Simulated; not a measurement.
# Calculation log, Sr₂HN (R-3m) (phonons)

Computed with PBEsol, all-electron LAPW, scalar-relativistic; not a measurement.

Cell and atoms were relaxed beforehand by PAW with this functional.

The structure is one entry of a database and needn't be the stable phase.

Launched as:

```sh
dft run input.yaml --threads 1 --pin off --max-ram 3072MiB --backend cpu --events-out ev --progress --plain --runs-dir out
```

Input file:

```yaml
crystal:
  lattice:
    - [1.88306597448, 1.08718864727, 6.24331829942]
    - [-1.88306597448, 1.08718864727, 6.24331829942]
    - [0.0, -2.17437729453, 6.24331829942]
  atoms:
    - { symbol: Sr, position: [0.760960799029, 0.760960799029, 0.760960799029] }
    - { symbol: Sr, position: [0.239039200971, 0.239039200971, 0.239039200971] }
    - { symbol: H, position: [0.0, 0.0, 0.0] }
    - { symbol: "N", position: [0.5, 0.5, 0.5] }
kpoints:
  mp_grid: { grid: [6, 6, 6] }
scf:
  occupations: { method: fixed }
hamiltonian:
  xc: pbesol
  pseudopotentials: { kind: all_electron, lapw: { basis_error: 0.001 } }
phonons:
  supercell: [1, 1, 1]
```

Output (shortened where marked):

```
Warning: RAYON_NUM_THREADS=1 ignored (pool sized by the plan → 1); use --threads N
LAPW: plane waves up to 7.668 Å⁻¹, error target 1.0e-3 eV per atom; small_component_spin mean_spin; H in spheres of 1.305 Å, 1 of its electrons in bands, Dirac shells []; N in spheres of 1.180 Å, 7 of its electrons in bands, ...
Engine: dft, x86_64-unknown-linux-gnu
Pseudopotentials: kind: all_electron
Pseudopotential: Sr, LAPW, valence charge 28, lapw/all_electron/scalar/gaussian/Sr, Koelling and Harmon's equation, gaussian nucleus
Pseudopotential: H, LAPW, valence charge 1, lapw/all_electron/scalar/gaussian/H, Koelling and Harmon's equation, gaussian nucleus
Pseudopotential: N, LAPW, valence charge 7, lapw/all_electron/scalar/gaussian/N, Koelling and Harmon's equation, gaussian nucleus
Functional definition: PBEsol
  exchange = pbesol_x
  correlation = pbesol_c
davidson cushion auto → on  (no smearing: the cushion is to keep the highest requested band from converging to the state above it; pin scf.eigensolver.cushion to override)
Crystal: 4 atoms, lattice volume = 76.690 Å³
Basis set: ecut = 223.99586887636679 eV, 585 PW (Γ), FFT grids on a1−a3, a2−a3, a3, exchange–correlation at level 2
Bands: 39, of which v1, the nominal top of the filled ones, is band 32 counted from 1 (31 counted from 0)
Symmetry: 12 space group operations
k-points: 32 of 216
Non-local potential: Sr, projectors of the file, none
Non-local potential: H, projectors of the file, none
Non-local potential: N, projectors of the file, none
Initial density: superposition of atomic densities (chi_scale 0.1, normalization cell, long waves kept (reshape's long-wave potential 0.21 eV rms))
Initial wavefunctions: plane waves of lowest kinetic energy (no species holds an atomic orbital)
Functional: x = pbesol(κ = 0.804, μ = 0.12345679012345678), c = pbesol(β = 0.046)
iter 1 solved again at ethr=1.74e-2 eV; its pass at ethr=1.00e-1 eV (dr2=1.12e1 eV) is discarded
[... 53 lines left out ...]
preconditioner: auto → Resta (q_TF=auto, 2.647 Å⁻¹)  ε∞=2.8  [insulator: Δε(μ)=1.788 eV  Ē_g=14.916 eV  n_scr=28 (ndim 8)  ℏωp=19.9 eV  f_vac=0.126  ε∞_Penn≈2.8]
SCF iter   2: F=—  HF=-174437.233357 eV  |F-HF|=—  |Δ(HF+E_count)|=   6.62e-6  Δρ=1.31e-4  dr2=2.77e-5  ethr=8.53e-8  ⟨swp⟩=3.0  Hψ=8664  notcnv=0
SCF iter   3: F=—  HF=-174437.233345 eV  |F-HF|=—  |Δ(HF+E_count)|=   1.21e-5  Δρ=6.89e-5  dr2=4.33e-6  ethr=4.32e-8  ⟨swp⟩=3.0  Hψ=8395  notcnv=0
iter 4 solved again at ethr=5.77e-10 eV; its pass at ethr=6.76e-9 eV (dr2=3.69e-7 eV) is discarded
SCF iter   4: F=—  HF=-174437.233345 eV  |F-HF|=—  |Δ(HF+E_count)|=   5.38e-8  Δρ=1.89e-5  dr2=3.69e-7  ethr=5.77e-10  ⟨swp⟩=2.0  Hψ=14447  notcnv=0
SCF iter   5: F=—  HF=-174437.233345 eV  |F-HF|=—  |Δ(HF+E_count)|=   1.42e-7  Δρ=2.79e-6  dr2=1.15e-8  ethr=5.77e-10  ⟨swp⟩=3.0  Hψ=8644  notcnv=0
SCF iter   6: F=-174437.233345 eV  HF=-174437.233345 eV  |F-HF|=2.04e-10  |Δ(HF+E_count)|=   5.85e-9  Δρ=8.15e-7  dr2=7.29e-10  ethr=1.80e-11  ⟨swp⟩=3.0  Hψ=8710  notcnv=0
SCF 5 converged in 6 iterations: F = -174437.233345 eV  dr2 = 7.29e-10
SCF converged after 12 iterations
Free energy (F): -174437.233568 eV
Harris-Foulkes:  -174437.233568 eV  (|F-HF|=6.69e-10)
Internal energy: -174437.233568 eV  (E = F + TS)
E sigma→0 (E₀):  -174437.233568 eV
Fermi energy:    8.376911 eV
--- Per-component energies (eV) ---
  E_band       = -7244.607844
  E_kinetic    = 179547.489173
  E_xc         = -5813.941128
  E_electrostatic = -348170.781613  (all electrons and nuclei)
  E_smearing   = -0.000000  (= −TS)
  E_closure    = 0.000000  (closes the sum)
  Σ components = -174437.233568   (vs F -174437.233568, Δ=0.00e0)
  Basis errors (estimates in eV, not in F): energy 3.4e-4 per atom: plane waves 3.1e-4 (1.8e-4 summed), levels above the bands 0.0e0, relativity 1.2e-8, radial functions 2.8e-5, core shells 5.1e-11; eigenvalues (radial functions ...
--- Forces (eV/Å), atoms counted from 1 ---
  atom   1  Sr     0.00000000     0.00000000     0.00004341
  atom   2  Sr    -0.00000000    -0.00000000    -0.00004341
  atom   3  H     -0.00000000     0.00000000    -0.00000000
  atom   4  N     -0.00000000     0.00000000    -0.00000000
  max |Σ_I F_I| component: 1.85e-17 eV/Å
--- Phonons: 4 displaced members + reference (amplitude 0.01 Å, Σ member SCF iterations 26) ---
  symmetry images taken by strict's conditions (phonons.symmetry_images: auto; settled by no image being taken that strict refuses)
  ASR residual: 1.281e-3 → 0.000e0 eV/Å²; symmetrization residual: 7.391e-4 eV/Å²
  largest component of a force at the reference: 4.3e-5 eV/Å
  ASR residual per site (eV/Å²): 7.19e-4 7.19e-4 8.47e-4 1.28e-3
  Γ frequencies (cm⁻¹): 0.00 0.00 0.00 107.02 107.02 200.78 243.78 243.78 350.00 499.43 499.43 698.80
  density of states and harmonic sums: on the 19×19×19 q-mesh, interpolated from the force constants of a 1×1×1 supercell (no non-analytic term)
  largest difference from the sums on the solved wave vectors: F 5.79e-1 eV, S 8.38e-4 and C_V 2.58e-4 eV/K
```

The calculation finished and met its thresholds.

### Zone-centre phonons

Harmonic phonons of a crystal by Kohn-Sham DFT at the given cell, standard atomic masses, acoustic sum rule imposed; negative wavenumbers are unstable modes; optical zone-centre levels upwards with Mulliken labels, activity, and the element with most of the kinetic energy.

| Property | Result |
| --- | --- |
| Point group | -3m |

| number | phonon wavenumber (cm⁻¹) | label | infrared | raman | lead element |
| --- | --- | --- | --- | --- | --- |
| 1 | 107 | Eg | no | yes | Sr |
| 2 | 200.8 | A1g | no | yes | Sr |
| 3 | 243.8 | Eu | yes | no | N |
| 4 | 350 | A2u | yes | no | N |
| 5 | 499.4 | Eu | yes | no | H |
| 6 | 698.8 | A2u | yes | no | H |

Limits of these numbers: zone-boundary modes aren't tested; no LO-TO term at the zone centre.

Time and hardware: 2.9 min on 1 thread of Intel(R) Xeon(R) Platinum 8375C CPU @ 2.90GHz (Ice Lake), on a shared host, peak memory 0.52 GiB.
